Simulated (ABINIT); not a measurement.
YSb:

```xyz
2
Lattice="0.0000 3.0950 3.0950 3.0950 0.0000 3.0950 3.0950 3.0950 0.0000" Properties=species:S:1:pos:R:3 pbc="T T T"
Sb    0.0000    0.0000    0.0000
Y     3.0950    3.0950    3.0950
```

| Property | Result |
| --- | --- |
| Program | ABINIT 10.8.3 (patched build) |
| Task | relaxation of cell and atoms |
| Functional | LDA |
| Potentials or basis | JTH PAW LDA v2.0 |
| Cutoff | 435 eV |
| k mesh | 6 × 6 × 6 |
| Occupations | fermi-dirac, width 0.05 eV |
| Spin | no spin polarisation |

At the start: pressure -3.9 GPa; volume 29.65 Å³/atom.

Question: How do energy, volume and symmetry change on relaxing?

Answer: Over 5 steps the energy falls by 23.3 meV/atom and the volume is 27.81 Å³/atom (-6.2 %); space group Fm-3m (No. 225, to 0.05 Å).

Step by step:
| step | energy change (eV) | largest force (eV/Å) | pressure (GPa) | volume (Å³) |
| --- | --- | --- | --- | --- |
| 1 | 0.0000 | 0.0000 | -3.87 | 59.29 |
| 2 | -0.0155 | 0.0000 | -3.22 | 58.60 |
| 3 | -0.0465 | 0.0000 | 0.26 | 55.42 |
| 4 | -0.0467 | 0.0000 | -0.02 | 55.64 |
| 5 | -0.0467 | 0.0000 | 0.00 | 55.63 |

Final structure:
```
Sb Y
1.0
     0.00000    3.02986    3.02986
     3.02986    0.00000    3.02986
     3.02986    3.02986    0.00000
Sb Y
1 1
Direct
  0.00000 0.00000 0.00000
  0.50000 0.50000 0.50000
```

Run time: a run of the LDA cell relaxation behind this (2 atoms in its input) took 19 s of wall time on 4 MPI ranks of Arm Neoverse V2. The command was `mpirun --bind-to none -np 4 abinit run.abi > log 2>&1`. The host was shared, so the time is rough.
